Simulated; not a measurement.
MoPt:

```
Pt Mo
1.0
     2.82147    0.00000    0.00000
    -1.41074    2.44347    0.00000
     0.00000    0.00000    4.52709
Pt Mo
1 1
Direct
  0.33333 0.66667 0.50000
  0.66667 0.33333 0.00000
```

The cell comes from a database or a generator and needn't be the stable form of this composition.

Program: an electronic-structure code. Alike in all runs: potentials or basis built-in PAW; no spin polarisation; cell as given; cutoff (eV) 420; smearing fermi-dirac 0.05 eV. Hardware: 2 threads of Arm Neoverse V2 (shared host).

Problem. Order these runs on this cell by their wall time, lowest first.
A. task band structure; level PBEsol; k mesh 11 × 11 × 6; points for each segment of the path 14; mesh quality not flagged
B. task projected density of states; level HSE06; k mesh 6 × 6 × 4; mesh quality coarse
C. task projected density of states; level LDA; k mesh 6 × 6 × 4; mesh quality coarse

Solution. C (2.2 s), A (5.5 s), B (17 s).

Caveats: some runs use coarse meshes.

Not every run made on this cell is shown here.
